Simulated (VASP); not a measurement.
A run of VASP 6.6.1 is set up as follows.

Contents of INCAR:

```
ALGO = Fast
EDIFF = 1E-7
ENCUT = 520
GGA = PE
ISIF = 2
ISMEAR = 0
LASPH = T
LCHARG = T
LELF = T
LREAL = F
LVHAR = T
LWAVE = F
NBANDS = 21
NELM = 60
PREC = Accurate
SIGMA = 0.1
```

KPOINTS

```
k-points
0
Gamma
  6 6 6
```

Contents of POSCAR:

```
Sr2HN
1.0
    1.9067488437      1.1008619582      6.3022610000
   -1.9067488437      1.1008619582      6.3022610000
    0.0000000000     -2.2017239163      6.3022610000
Sr H N
2 1 1
Direct
    0.7612558800      0.7612558800      0.7612558800
    0.2387441200      0.2387441200      0.2387441200
    0.0000000000      0.0000000000      0.0000000000
    0.5000000000      0.5000000000      0.5000000000
```

Potentials or basis: VASP PAW PBE potentials, release 64 (Sr_sv, H, N).

Run with:

```console
$ cat potpaw_PBE.64/Sr_sv/POTCAR potpaw_PBE.64/H/POTCAR potpaw_PBE.64/N/POTCAR > POTCAR
$ mpirun -np 1 vasp_std > vasp.out
```

(1) Estimate the largest force.

(2) What does it give for the band gap on the k mesh?

(3) Predict the pressure.

Results:

(1) 0.062 eV/Å.

(2) 1.82 eV, direct.

(3) 0.7 GPa.

Timing: the PBE single point behind this (4 atoms in its input) took 3.4 min on one MPI rank of Intel Xeon Platinum 8559C (Emerald Rapids). The host was shared with other jobs.
